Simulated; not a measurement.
# LaOF: energy above lowest point against volume scale

Results calculated with an electronic-structure code, not measured. Free energy against uniform scaling of the volume at fixed shape and fractions; periodic cell, basis, potentials, k mesh and filling as listed.

The cell before it is scaled or strained (space group P4/nmm, No. 129):
```
LaOF
1.0
      4.1046     0.0000     0.0000
      0.0000     4.1046     0.0000
      0.0000     0.0000     5.8714
La O F
2 2 2
Direct
  0.00000 0.50000 0.77800
  0.50000 0.00000 0.22200
  0.00000 0.00000 0.50000
  0.50000 0.50000 0.50000
  0.00000 0.00000 0.00000
  0.50000 0.50000 0.00000
```

Settings of every row: functional PBEsol; dispersion D3(BJ); potentials PAW; wave cutoff 421.78 eV; density cutoff 1687.1 eV; k mesh 6x6x4; k shift 0x0x0; occupations fixed; smearing width 0 eV; spin none; SCF threshold exponent -10.

Limits: minimum outside the range.

| row | volume scale | V (Å³/atom) | energy above lowest point (meV/atom) |
| --- | --- | --- | --- |
| 1 | 0.9406 | 15.507 | 0 |
| 2 | 0.9703 | 15.997 | 10.2 |
| 3 | 1 | 16.487 | ? |
| 4 | 1.0297 | 16.976 | 59.2 |
| 5 | 1.0594 | 17.466 | 95 |

Question: what energy above lowest point should row 3 give?

Worked fit of energy above lowest point. Take u = (V_r/V)^(2/3) − 1 with V_r = 16.486 Å³ an atom, which is twice the finite (Eulerian) strain; such expansions in the strain, on which the Birch-Murnaghan equation of state is built, carry the rest volume and the bulk modulus. The shown rows have u = 0.04166, 0.02028, -0.01934, -0.03776. Least squares give energy above lowest point = 30.44 − 1245.1 × u + 12331 × u² meV/atom; a straight line predicts inner rows, each left out in turn, worse (root mean square 11 against 0.16 meV/atom). The rows lie off it by 0.0, -0.1, 0.1, 0.0. The withheld row has u = -4e-05, so the fit gives 30.44 − 1245.1 × (-4e-05) + 12331 × (-4e-05)² = 30.5 meV/atom.

The calculation gave 30.5 meV/atom. The fit meets it to the printed digit.

Run times: 5 timed runs behind this (inputs of 6 atoms) needed 4.6 to 5.7 s of wall time each (median 5 s), on one thread of Arm Neoverse V2. The hosts were shared, and the program was a development build.
